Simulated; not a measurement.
## NbC: clamped-ion strain scan

Theory: DFT r2SCAN, scalar-relativistic, plane waves, PAW. The runs took a 500 eV cutoff, a Γ-centred 18×18×18 mesh and Gaussian smearing (0.15 eV). No spin polarisation. Energies are free energies at this smearing, counted from the undisturbed cell; pressure is positive in compression.

Reference structure (as given, not relaxed at this level; it stands at 19.3 GPa):

```xyz
2
Lattice="0.0000 2.2000 2.2000 2.2000 0.0000 2.2000 2.2000 2.2000 0.0000" Properties=species:S:1:pos:R:3 pbc="T T T"
Nb    0.0000    0.0000    0.0000
C     2.2000    2.2000    2.2000
```

The cell is strained by ε times the Voigt pattern (0, 0, 0, 0, 1, 0) (xx, yy, zz, yz, xz, xy; engineering shear) with fractional coordinates fixed. The cell is metallic on the mesh throughout. At 19 GPa the given cell is far from its own equilibrium, so these figures belong to a strongly strained crystal.

```tsv
ε	ΔE (meV/atom)
-0.0600	23.9
-0.0300	5.9
0.0000	0.0
0.0450	13.3
```

Question: Predict the pressure (GPa) at each point.

Answer:
| ε | pressure (GPa) |
| --- | --- |
| -0.0600 | 19.7 |
| -0.0300 | 19.4 |
| 0.0000 | 19.3 |
| 0.0450 | 19.5 |

Run times: 4 of the runs behind this (r2SCAN single point; inputs of 2 atoms) took 3.5 to 14 s of wall time each, on one thread (processor not recorded). Launch command: `dft run input.yaml --threads 1 --pin off --max-ram 1228MiB --backend cpu --events-out ev --progress --plain --runs-dir out`. The program was a development build.
